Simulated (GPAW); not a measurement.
# LuBi2ClO4 (P4/mmm) in GPAW: equation of state with LDA

Aim: the equation of state of LuBi2ClO4 with LDA.

Program: GPAW 26.7.0. These are calculated values, not measurements. Logs are shortened: lines on timing, memory, paths and dates and some standing lists are left out, and cuts for length are marked. The log counts tension as positive stress, the text compression.

## Step 1: Starting point

The structure is tetragonal, space group P4/mmm (No. 123). The conventional cell has a = 3.823 Å, b = 3.823 Å, c = 8.856 Å, α = 90.00°, β = 90.00°, γ = 90.00°. Bi (site symmetry 4mm) has 4 O at 2.23 Å as nearest neighbours. Lu (site symmetry 4/mmm) is surrounded by 8 O at 2.34 Å. Cl (site symmetry 4/mmm) is surrounded by 8 Bi at 3.33 Å and 8 O at 3.63 Å and 4 Cl at 3.82 Å. O (site symmetry 2mm) has 2 Bi at 2.23 Å and 2 Lu at 2.34 Å as nearest neighbours.

## Step 2: Equation of state, LDA

run.py

```python
from ase import Atoms
from ase.eos import EquationOfState
from ase.io import Trajectory
from ase.units import GPa
from gpaw import GPAW, PW

atoms = Atoms(['Bi', 'Bi', 'Lu', 'Cl', 'O', 'O', 'O', 'O'],
              cell=[[3.8232, 0.0, 0.0],
                    [0.0, 3.8232, 0.0],
                    [0.0, 0.0, 8.856]],
              scaled_positions=[[0.5, 0.5, 0.2807],
                                [0.5, 0.5, 0.7193],
                                [0.0, 0.0, 0.0],
                                [0.0, 0.0, 0.5],
                                [0.0, 0.5, 0.152],
                                [0.5, 0.0, 0.152],
                                [0.0, 0.5, 0.848],
                                [0.5, 0.0, 0.848]],
              pbc=True)

traj = Trajectory('eos.traj', 'w')
volumes, energies = [], []
for x in [0.94, 0.96, 0.98, 1.0, 1.02, 1.04, 1.06]:
    a = atoms.copy()
    a.set_cell(atoms.cell * x**(1 / 3), scale_atoms=True)
    calc = GPAW(mode=PW(800),
                xc='LDA',
                kpts={'size': (5, 5, 2), 'gamma': True},
                occupations={'name': 'fermi-dirac', 'width': 0.05},
                nbands=70,
                convergence={'density': 1e-05, 'energy': 1e-05},
                maxiter=150,
                txt=f'eos-{x:.2f}.txt')
    a.calc = calc
    energies.append(a.get_potential_energy(force_consistent=True))
    volumes.append(a.get_volume())
    p = -a.get_stress()[:3].mean() / GPa
    calc.write(f'eos-{x:.2f}.gpw')
    traj.write(a)
    print(f'{x:.2f} {volumes[-1]:10.4f} A^3 {energies[-1]:14.6f} eV {p:9.3f} GPa', flush=True)

v0, e0, B = EquationOfState(volumes, energies, eos='birchmurnaghan').fit()
print(f'V0 = {v0:.4f} A^3, E0 = {e0:.6f} eV, B0 = {B / GPa:.2f} GPa')
```

Potentials or basis: the program's PAW data sets (release 1.2.1) made for this functional, pw.

Command:

```sh
$ OMP_NUM_THREADS=1 python run.py
```

Log:

```text
__  _  _
 | _ |_)|_||  |
 |__||  | ||/\| - 26.7.0

Input parameters:
  mode=PW(ecut=800.0),
  convergence={'density': 1e-05, 'energy': 1e-05},
  kpts=MonkhorstPack(size=(5, 5, 2), gamma=True),
  maxiter=150,
  nbands=70,
  occupations=Occupations(name='fermi-dirac', width=0.05),
  xc=XC(name='LDA')

Diagonalizing LCAO Hamiltonian
Converting LCAO to pw mode
   .--------.
  /|        |
 * |        |
 |O|        |
 | |  OBi   |
 | |        |
 | |        |
 Cl|        |
 | |        |
 | |   Bi   |
 |O|        |
 | .--O-----.
 |/        /
 Lu-------*

Atoms  # Å, Bohr magnetons
|   | symbol |        x |        y |        z |    initial magnetic moments |
|---|--------|----------|----------|----------|-----------------------------|
| 0 |     Bi | 1.885764 | 1.885764 | 2.452282 | ( 0.0000,  0.0000,  0.0000) |
| 1 |     Bi | 1.885764 | 1.885764 | 6.284028 | ( 0.0000,  0.0000,  0.0000) |
| 2 |     Lu | 0.000000 | 0.000000 | 0.000000 | ( 0.0000,  0.0000,  0.0000) |
| 3 |     Cl | 0.000000 | 0.000000 | 4.368155 | ( 0.0000,  0.0000,  0.0000) |
| 4 |      O | 0.000000 | 1.885764 | 1.327919 | ( 0.0000,  0.0000,  0.0000) |
| 5 |      O | 1.885764 | 0.000000 | 1.327919 | ( 0.0000,  0.0000,  0.0000) |
| 6 |      O | 0.000000 | 1.885764 | 7.408391 | ( 0.0000,  0.0000,  0.0000) |
| 7 |      O | 1.885764 | 0.000000 | 7.408391 | ( 0.0000,  0.0000,  0.0000) |

Unit cell  # Å
| periodic |        x |        y |        z |  lengths |    angles |
|----------|----------|----------|----------|----------|-----------|
|      yes | 3.771529 | 0.000000 | 0.000000 | 3.771529 | 90.000000 |
|      yes | 0.000000 | 3.771529 | 0.000000 | 3.771529 | 90.000000 |
|      yes | 0.000000 | 0.000000 | 8.736310 | 8.736310 | 90.000000 |

Number of symmetries: 16
Symmetry operations  # r_c * U_cc + t_c -> r_c
|    | kind |            matrix            |
|----|------|------------------------------|
|  0 |  E   |  1, 0, 0,  0, 1, 0,  0, 0, 1 |
|  1 |  σ   |  1, 0, 0,  0, 1, 0,  0, 0,-1 |
|  2 |  σ   |  1, 0, 0,  0,-1, 0,  0, 0, 1 |
|  3 |  C2  |  1, 0, 0,  0,-1, 0,  0, 0,-1 |
|  4 |  σ   |  0, 1, 0,  1, 0, 0,  0, 0, 1 |
|  5 |  C2  |  0, 1, 0,  1, 0, 0,  0, 0,-1 |
|  6 |  C4  |  0, 1, 0, -1, 0, 0,  0, 0, 1 |
|  7 |  S4  |  0, 1, 0, -1, 0, 0,  0, 0,-1 |
|  8 |  C4  |  0,-1, 0,  1, 0, 0,  0, 0, 1 |
|  9 |  S4  |  0,-1, 0,  1, 0, 0,  0, 0,-1 |
| 10 |  σ   |  0,-1, 0, -1, 0, 0,  0, 0, 1 |
| 11 |  C2  |  0,-1, 0, -1, 0, 0,  0, 0,-1 |
| 12 |  σ   | -1, 0, 0,  0, 1, 0,  0, 0, 1 |
| 13 |  C2  | -1, 0, 0,  0, 1, 0,  0, 0,-1 |
| 14 |  C2  | -1, 0, 0,  0,-1, 0,  0, 0, 1 |
| 15 |  i   | -1, 0, 0,  0,-1, 0,  0, 0,-1 |

BZ-sampling:
  Number of BZ points: 50
  Number of IBZ points: 12

  Monkhorst-Pack size: [5, 5, 2]
  Monkhorst-Pack shift: [0.0, 0.0, 0.25]

K-points  # in reciprocal-cell coordinates
|     |                                coordinates |     weight |
|-----|--------------------------------------------|------------|
|   0 | (  0.00000000,   0.00000000,   0.00000000) | 0.02000000 |
|   1 | (  0.00000000,   0.00000000,   0.50000000) | 0.02000000 |
|   2 | (  0.20000000,   0.00000000,   0.00000000) | 0.08000000 |
|   3 | (  0.20000000,   0.00000000,   0.50000000) | 0.08000000 |
|   4 | (  0.20000000,   0.20000000,   0.00000000) | 0.08000000 |
|   5 | (  0.20000000,   0.20000000,   0.50000000) | 0.08000000 |
|   6 | (  0.40000000,   0.00000000,   0.00000000) | 0.08000000 |
|   7 | (  0.40000000,   0.00000000,   0.50000000) | 0.08000000 |
|   8 | (  0.40000000,   0.20000000,   0.00000000) | 0.16000000 |
|   9 | (  0.40000000,   0.20000000,   0.50000000) | 0.16000000 |
| ... |                                            |            |
|  11 | (  0.40000000,   0.40000000,   0.50000000) | 0.08000000 |

Plane wave coefficients: 6424
Cutoff: 800.0 eV

Spin-components: 1 (collinear spins)
Bands:           70
Projectors:      45
Spin-degeneracy: 2
Datatype:        complex128

Parallelization:
  kpt:    1
  domain: 1
  band:   1

Density:
  Valence electrons: 86.0
  Components: 1
  Grid points: [25 25 60]
  Charge: 0.0  # |e|

Potential:
  Grid points: [25 25 60]

species:
  Bi:
    name:    Bismuth
    Z:       83.0
    valence: 15
    core:    68
    charge:  0.0  # [|e|]
    compensation charges:
      type: gauss
      rc: 0.38  # [Å]
      lmax: 2
    cutoffs:
      filter: 2.23  # [Å]
      core: 2.33  # [Å]
    projectors
    | kind |    occ | energy [eV] | rcut [Å] |
    |------|--------|-------------|----------|
    |   6s |  2.000 |     -14.665 |    1.286 |
    |   6p |  3.000 |      -4.777 |    1.275 |
    |   5d | 10.000 |     -27.225 |    1.349 |
    |    s |        |      12.546 |    1.286 |
    |    p |        |      22.434 |    1.275 |
    |    d |        |      -0.013 |    1.349 |

    Using partial waves for Bi as LCAO basis

  Lu:
    name:    Lutetium
    Z:       71.0
    valence: 25
    core:    46
    charge:  0.0  # [|e|]
    compensation charges:
      type: gauss
      rc: 0.35  # [Å]
      lmax: 2
    cutoffs:
      filter: 1.17  # [Å]
      core: 1.59  # [Å]
    projectors
    | kind |    occ | energy [eV] | rcut [Å] |
    |------|--------|-------------|----------|
    |   5s |  2.000 |     -61.195 |    1.164 |
    |   6s |  2.000 |      -4.801 |    1.164 |
    |   5p |  6.000 |     -31.786 |    1.164 |
    |   6p |  0.000 |      -1.396 |    1.164 |
    |   5d |  1.000 |      -1.916 |    1.164 |
    |   4f | 14.000 |      -9.801 |    1.164 |
    |    d |        |      25.296 |    1.164 |
    |    f |        |      17.411 |    1.164 |

    Using partial waves for Lu as LCAO basis

  Cl:
    name:    Chlorine
    Z:       17.0
    valence: 7
    core:    10
    charge:  0.0  # [|e|]
    compensation charges:
      type: gauss
      rc: 0.25  # [Å]
      lmax: 2
    cutoffs:
      filter: 1.40  # [Å]
      core: 1.49  # [Å]
    projectors
    | kind |    occ | energy [eV] | rcut [Å] |
    |------|--------|-------------|----------|
    |   3s |  2.000 |     -20.688 |    0.794 |
    |   3p |  5.000 |      -8.701 |    0.794 |
    |    s |        |       6.523 |    0.794 |
    |    p |        |      18.511 |    0.794 |
    |    d |        |       0.000 |    0.794 |

    Using partial waves for Cl as LCAO basis

  O:
    name:    Oxygen
    Z:       8.0
    valence: 6
    core:    2
    charge:  0.0  # [|e|]
    compensation charges:
      type: gauss
      rc: 0.21  # [Å]
      lmax: 2
    cutoffs:
      filter: 1.17  # [Å]
      core: 0.83  # [Å]
    projectors
    | kind |    occ | energy [eV] | rcut [Å] |
    |------|--------|-------------|----------|
    |   2s |  2.000 |     -23.752 |    0.688 |
    |   2p |  4.000 |      -9.195 |    0.598 |
    |    s |        |       3.459 |    0.688 |
    |    p |        |      18.016 |    0.598 |
    |    d |        |       0.000 |    0.619 |

    Using partial waves for O as LCAO basis

Reference energy: -1585754.616331  # eV

eigensolver:
  PPCG
  Converge bands: occupied
  niter=2

density mixing:
  MSR1-Mixer
  Pratt-step length: 0.05
  Maximum mixing coefficient: 0.75
  Old densities: 10
  SVD Regularization: 0.005
  Good broyden scale: 1.0
  Trust region scale: 1.0
  Backstep threshold: 4.0
  History deletion threshold: 6.0
  Fourier metric: weight=20.0, sigma=0.015

occupation numbers:
  Fermi-Dirac:
    width: 0.0500  # eV

poisson solver:
  ecut: 6400.0  # eV

xc functional:
  name: None

convergence criteria:
[... 6 lines left out ...]
|iter     | |      energy | eigst |  dens |
|---------|-|-------------|-------|-------|
|iter:   1| |  -66.728712 | +0.25 |       |
|iter:   2| |  -64.179130 | -1.24 | -1.01 |
|iter:   3| |  -58.565667 | -0.47 | -1.07 |
|iter:   4| |  -58.437398 | -2.10 | -1.59 |
|iter:   5| |  -58.368479 | -2.59 | -1.79 |
|iter:   6| |  -58.354789 | -3.00 | -2.15 |
|iter:   7| |  -58.354866 | -4.44 | -2.95 |
|iter:   8| |  -58.354964c| -5.26 | -3.35 |
|iter:   9| |  -58.354985c| -6.02 | -3.91 |
|iter:  10| |  -58.354987c| -7.06 | -4.61 |
|iter:  11| |  -58.354988c| -7.86c| -5.14c|

Converged in 11 steps
Energy contributions relative to reference atoms: (reference = -1585754.616331)

Energy contributions:
  Kinetic:         102.586846
  Coulomb:         -96.679364
  Zero:             -2.756977
  External:          0.000000
  Xc:              -61.505492
  Entropy:          -0.000000
  Spinorbit:         0.000000
  ----------------------------
  Free energy:     -58.354988
  Extrapolated:    -58.354988

dipole moment: (-52.499313, -52.499313, -39.966706)  # |e|*Ang

Fermi level: 7.087
Eigenvalues  # (at kpt = [0.000, 0.000, 0.000])
| band index |      eig [eV] | occ [0-2] |
|------------|---------------|-----------|
|          0 |       -47.075 |     2.000 |
|        ... |               |           |
|         35 |         4.573 |     2.000 |
|         36 |         4.573 |     2.000 |
|         37 |         4.964 |     2.000 |
|         38 |         4.964 |     2.000 |
|         39 |         5.707 |     2.000 |
|         40 |         5.707 |     2.000 |
[... 8 lines left out ...]
|         49 |        12.704 |     0.000 |
|         50 |        12.865 |     0.000 |
|        ... |               |           |
|         69 |        23.529 |     0.000 |

Gap: 1.410 eV
Transition (v -> c):
  (s=0, k=7, n=42, [0.40, 0.00, 0.50]) -> (s=0, k=0, n=43, [0.00, 0.00, 0.00])
Direct/indirect transitions are different
Direct gap: 1.527 eV
Transition at: (s=0, k=0, n=42, [0.00, 0.00, 0.00])

Stress tensor  # eV/Ang^3
|         x |         y |        z |
|-----------|-----------|----------|
| -0.000817 |  0.000000 | 0.000000 |
|  0.000000 | -0.000817 | 0.000000 |
|  0.000000 |  0.000000 | 0.002729 |

# Writing to eos-0.96.gpw (mode='')
```

Run time: 12 min. Hardware: 1 thread of Arm Neoverse V2, shared host; peak memory 0.73 GiB.

Results:

```yaml
Equilibrium_volume: 15.54 Å³/atom
Bulk_modulus_at_fixed_shape_and_positions: 137 GPa
Pressure_derivative_of_the_bulk_modulus: 4.4
```

Energy against volume, from the lowest point:
```csv
volume (Å³/atom),energy (meV/atom)
15.210,3.16
15.534,0.00
15.857,2.65
16.181,10.49
16.504,22.94
16.828,39.54
17.152,59.83
```

Caveat: one-centre terms of the f shell are cut off; the cell was scaled at fixed shape and fractional positions, which overstates the stiffness of a crystal with free parameters, most of all of layers and chains; spin-orbit coupling is left out, which moves the levels of the heavy elements.

## Step 3: The reference run

An earlier run on the cell as given: functional PBE; potentials or basis GPAW PAW data sets (gpaw-data 1.2.1); cutoff 800 eV; basis pw; k mesh 7 × 7 × 3; occupations fermi-dirac, width 0.05 eV; no spin polarisation.

* Pressure: 3.7 GPa
* Largest force: 0.061 eV/Å
* Band gap on the k mesh: 1.40 eV, indirect (least direct gap 1.59 eV)
